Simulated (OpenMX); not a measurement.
# TaSe2 under changes of volume

One of the cells (23.469 Å³/atom); the others are scaled copies at fixed shape and fractional positions:

```
CELL_PARAMETERS angstrom
3.50985 0.00000 0.00000
-1.75492 3.03962 0.00000
0.00000 0.00000 6.59960
ATOMIC_POSITIONS crystal
Ta 0.00000 0.00000 0.00000
Se 0.33333 0.66667 0.24661
Se 0.66667 0.33333 0.75339
```

The cell is a database's computed one.

- Program: OpenMX 3.8.5
- Functional: LDA
- Potentials or basis: OpenMX 2013 LDA set, Ta7.0-s3p2d2f1, Se7.0-s3p2d2, fixed grid of 36 × 36 × 80 points
- k mesh: 9 × 9 × 5
- Occupations: fermi-dirac, width 0.05 eV
- Spin: no spin polarisation

| volume (Å³/atom) | energy over the lowest point (meV/atom) | largest force (eV/Å) |
| --- | --- | --- |
| 22.061 | 0.75 | 0.807 |
| 22.531 | 0.00 | 0.463 |
| 23.000 | 5.99 | 0.146 |
| 23.469 | 18.01 | 0.147 |
| 23.939 | 35.48 | 0.421 |
| 24.408 | 57.85 | 0.672 |
| 24.878 | ? | ? |

**Question.** What does the run at 24.878 Å³/atom give?

**Answer.** Energy over the lowest point 84.60 meV/atom; largest force 0.904 eV/Å.

Worked out: A Birch-Murnaghan fit of order 3 (a polynomial in V^(-2/3)) to the other rows has its minimum at 22.34 Å³/atom with B0 = V·E''(V) = 114 GPa and B' = 4.0 at fixed shape and positions, which overstates the stiffness. It gives 84.67 meV/atom at 24.878 Å³/atom, against the run's 84.60.

Energies are extrapolated to zero smearing.

Caveats: the basis of atomic orbitals isn't converged, which shifts pressures, moduli and gaps.

Cost: 7 timed runs behind this (LDA single point; inputs of 3 atoms) took 1.7 to 2.2 min of wall time each (median 1.9 min), on one thread of Arm Neoverse V2. Launch command: `openmx TaSe2.dat -nt 1 > TaSe2.std`. The hosts were shared with other jobs, which can slow a run.
